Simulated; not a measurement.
Crystal: EuZn2P2.

```xyz
5
Lattice="4.0642 0.0000 0.0000 -2.0321 3.5197 0.0000 0.0000 0.0000 6.9107" Properties=species:S:1:pos:R:3 pbc="T T T"
Eu    0.0000    0.0000    0.0000
Zn    0.0000    2.3465    4.3818
Zn    2.0321    1.1732    2.5289
P     0.0000    2.3465    1.8675
P     2.0321    1.1732    5.0432
```

The cell is a database's computed one.

Base run:

```yaml
Program: an electronic-structure code
Functional: PBEsol
Potentials_or_basis: built-in PAW
Cutoff: 420 eV
Density_cutoff: 1680 eV
k_mesh: 8 × 8 × 4
Occupations: fermi-dirac, width 0.05 eV
Spin: collinear spin, ferromagnetic start
Starting_moments: "[7.0, 0.0, 0.0, 0.0, 0.0] μB"
```

Its results: band gap on the k mesh none (metal or under the smearing width); pressure -3.2 GPa; net moment 6.99 μB per cell; site moments Eu +6.72; Zn +0.00; P -0.02 μB; largest force 0.138 eV/Å.

Problem. After a change of settings the same cell gave: band gap on the k mesh none (metal or under the smearing width); pressure -0.4 GPa; net moment 7.00 μB per cell; site moments Eu +6.79; Zn +0.00; P -0.03 μB; largest force 0.029 eV/Å. Which change was it?
A. hubbard terms from none to Eu f U = 4 eV; hubbard projectors from none to ortho-atomic (the default)
B. functional from PBEsol to LDA
C. functional from PBEsol to r2SCAN; cutoff from 420 eV to 500 eV; density cutoff from 1680 eV to 2000 eV
D. functional from PBEsol to BLYP

Solution. C.

Caveats: spin-orbit coupling is left out, which moves the levels of the heavy elements; a cell with one magnetic atom can't hold antiferromagnetic order, which such compounds often take; without U or exact exchange the f levels are misplaced, which can close gaps and shift moments and volumes; the PAW data sets come from PBE, with cores solved anew for the run's functional, which leaves a small shift of forces and pressure; the magnetic or orbital state may not be the lowest (some runs).

Not every run made on this cell is shown here.

Time and hardware: 12 timed runs behind this (inputs of 5 atoms) took 30 s to 5 min of wall time each (median 40 s), on 2 threads of various AMD EPYC, Arm Neoverse and Intel Xeon processors, plus one NVIDIA H100 GPU for one of the runs. For example: PBEsol band structure, 34 s on 2 threads; PBEsol+U band structure (7 runs), 30 to 46 s each on 2 threads; LDA band structure, 54 s on 2 threads; BLYP band structure, 62 s on 2 threads; r2SCAN band structure, 2 min on 2 threads. The times give a sense of scale, and aren't a controlled comparison. The hosts were shared with other jobs. The program was a development build.
